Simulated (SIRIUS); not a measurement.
RbH under changes of volume

One of the cells (28.053 Å³/atom); the others are scaled copies at fixed shape and fractional positions:

```
Rb H
1.0
     0.00000    3.03849    3.03849
     3.03849    0.00000    3.03849
     3.03849    3.03849    0.00000
Rb H
1 1
Cartesian
  0.0000 0.0000 0.0000
  3.0385 3.0385 3.0385
```

```yaml
Program: SIRIUS 7.10.0
Functional: PBEsol
Potentials_or_basis: PseudoDojo 0.4.1 PBEsol standard (scalar relativistic)
Cutoff: 983 eV
Density_cutoff: 3932 eV
k_mesh: 8 × 8 × 8
Occupations: fermi-dirac, width 0.05 eV
Spin: no spin polarisation
```

```csv
volume (Å³/atom),energy over the lowest point (meV/atom),pressure (GPa),gap on the mesh (eV)
25.852,0.00,0.1,2.69
26.402,?,?,?
26.953,1.17,-0.4,2.72
28.053,5.39,-0.8,2.74
28.603,8.46,-1.0,2.75
29.153,12.09,-1.1,2.76
```

Question: What does the run at 26.402 Å³/atom give?

Answer: Energy over the lowest point 0.17 meV/atom; pressure -0.2 GPa; gap on the mesh 2.71 eV.

Worked out: A Birch-Murnaghan fit of order 3 (a polynomial in V^(-2/3)) to the other rows has its minimum at 26.02 Å³/atom with B0 = V·E''(V) = 12.5 GPa and B' = 3.9. It gives 0.16 meV/atom at 26.402 Å³/atom, against the run's 0.17, and -dE/dV = -0.2 GPa, against -0.2. A straight line through the other rows of the gap, of slope 0.573 eV per unit of ln V, gives 2.70 eV, against the run's 2.71.

Energies are extrapolated to zero smearing.

A mesh can miss the band edges. Spin-orbit coupling on Rb is left out.

Timing: 6 timed runs behind this (PBEsol single point; inputs of 2 atoms) took 29 to 30 s of wall time each (median 29 s), on one thread of Arm Neoverse V1. The hosts were shared with other jobs, which can slow a run.
